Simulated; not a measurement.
MnAu:

```
Au Mn
1.0
     3.20776    0.00000    0.00000
     0.00000    3.20776    0.00000
     0.00000    0.00000    3.20776
Au Mn
1 1
Cartesian
  0.0000 0.0000 0.0000
  1.6039 1.6039 1.6039
```

The cell comes from a database or a generator and needn't be the stable form of this composition.

Base run:

```yaml
Program: an electronic-structure code
Functional: PBEsol
Potentials_or_basis: all-electron LAPW, scalar-relativistic
Cutoff: 252 eV (chosen from the basis error)
Basis_error_allowed: 0.001 eV/atom
k_mesh: 8 × 8 × 8
Occupations: fermi-dirac, width 0.05 eV
Spin: collinear spin, ferromagnetic start
Starting_moments: "[0.0, 4.0] μB"
Hubbard_terms: Au d U = 8 eV, Mn d U = 8 eV
```

Its results: band gap on the k mesh none (metal or under the smearing width); pressure 15.2 GPa; net moment 4.89 μB per cell; site moments Au +0.03; Mn +4.72 μB.

Task: After a change of settings the same cell gave: band gap on the k mesh none (metal or under the smearing width); pressure 0.9 GPa; net moment 4.43 μB per cell; site moments Au +0.05; Mn +4.30 μB. Which change was it?
A. hubbard terms from Au d U = 8 eV, Mn d U = 8 eV to Au d U = 6 eV, Mn d U = 6 eV
B. hubbard terms from Au d U = 8 eV, Mn d U = 8 eV to Au d U = 2 eV, Mn d U = 2 eV
C. hubbard terms from Au d U = 8 eV, Mn d U = 8 eV to none

Result: B.

Caveats: the magnetic state may not be the lowest; U is the effective U less J, on atomic orbitals that reach past the spheres; the U is typed as a test and isn't derived for this compound.

Cost: 5 timed runs behind this (inputs of 2 atoms) took 18 to 24 s of wall time each (median 24 s), on 2 threads of Arm Neoverse V1. Launch command: `dft run input.yaml --threads 2 --pin off --max-ram 6144MiB --backend cpu --events-out ev --progress --plain --runs-dir out`. The hosts were shared, so the times are rough. The program was a development build.
